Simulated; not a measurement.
Stationary points along a deformation path in AlN

Level of theory: DFT r2SCAN, scalar-relativistic, plane waves, PAW. The runs took a 500 eV cutoff, a Γ-centred 10×10×10 mesh and Gaussian smearing (0.05 eV). No spin polarisation. Energies are free energies at this smearing, counted from the undisturbed cell; pressure is positive in compression.

Reference structure (as given, not relaxed at this level; it stands at -6.1 GPa; this rock-salt form isn't the usual structure):

```yaml
crystal:
  lattice:
    - [0.00000, 2.03452, 2.03452]
    - [2.03452, 0.00000, 2.03452]
    - [2.03452, 2.03452, 0.00000]
  atoms:
    - { symbol: Al, position: [0.50000, 0.50000, 0.50000] }
    - { symbol: N, position: [0.00000, 0.00000, 0.00000] }
```

At fixed volume and fractional coordinates, lengths along (0.000, 0.000, 1.000) are scaled against those across it; ρ is that ratio over its starting value. V = 8.421 Å³/atom. Δσ is the stress along the axis less the mean stress across it (compression positive).

```csv
ρ,ΔE (meV/atom),Δσ (GPa),space group
0.650,1774.1,342.14,I4/mmm
0.707,961.8,216.34,I4/mmm
0.780,402.7,115.73,I4/mmm
0.850,145.9,58.86,I4/mmm
0.920,33.6,24.46,I4/mmm
0.960,7.6,10.86,I4/mmm
1.000,0.0,0.00,Fm-3m
1.050,9.7,-11.11,I4/mmm
1.100,35.7,-20.69,I4/mmm
1.200,125.7,-38.56,I4/mmm
1.300,260.0,-57.90,I4/mmm
1.414,467.0,-83.76,I4/mmm
1.500,663.0,-106.41,I4/mmm
```

Question: How does the stress give the slope of the energy, and where is the energy stationary?

Answer: Along the path d ln(length) is 2/3 d ln ρ on the axis and −1/3 d ln ρ across it, so dE/d ln ρ = −(2/3) V Δσ: the energy falls with ρ where Δσ is positive. Δσ vanishes or changes sign at ρ = 1.000 (Fm-3m), a minimum at 0.0 meV/atom. Pairs of stationary points between two samples would go unseen, and could change a minimum read from distant neighbours into a maximum. At ρ = 1.000 the cell is cubic, where symmetry alone makes the stress isotropic and the slope zero.

Question: Which shear constant sets the curvature at ρ = 1?

Answer: For a cubic crystal E/V = (2/3) C (ln ρ)² with C = C′ = (C11 − C12)/2, so Δσ = −2C ln ρ. The parabola of Δσ against ln ρ through ρ = 0.960, 1 and 1.050 gives C ≈ 124 GPa with the ions clamped, rough because the steps are large. It is the stress–strain coefficient at this cell's pressure of -6.1 GPa, not the zero-pressure constant.

Question: Integrate that slope from ρ = 1 to 0.850 by the trapezoid rule.

Answer: With V/N in Å³ and 1 eV/Å³ = 160.2 GPa the slopes at ρ = 1.000, 0.960, 0.920, 0.850 are 0, -380, -857, -2062 meV/atom per unit of ln ρ. The steps add 7.8 + 26.3 + 115.5 = 149.6 meV/atom, against 145.9 from the energies; the trapezoid rule misses the curvature of the slope within each step.

Cost: 13 runs of about 0.54 core-minutes in all, on Arm Neoverse V2 (shared hosts).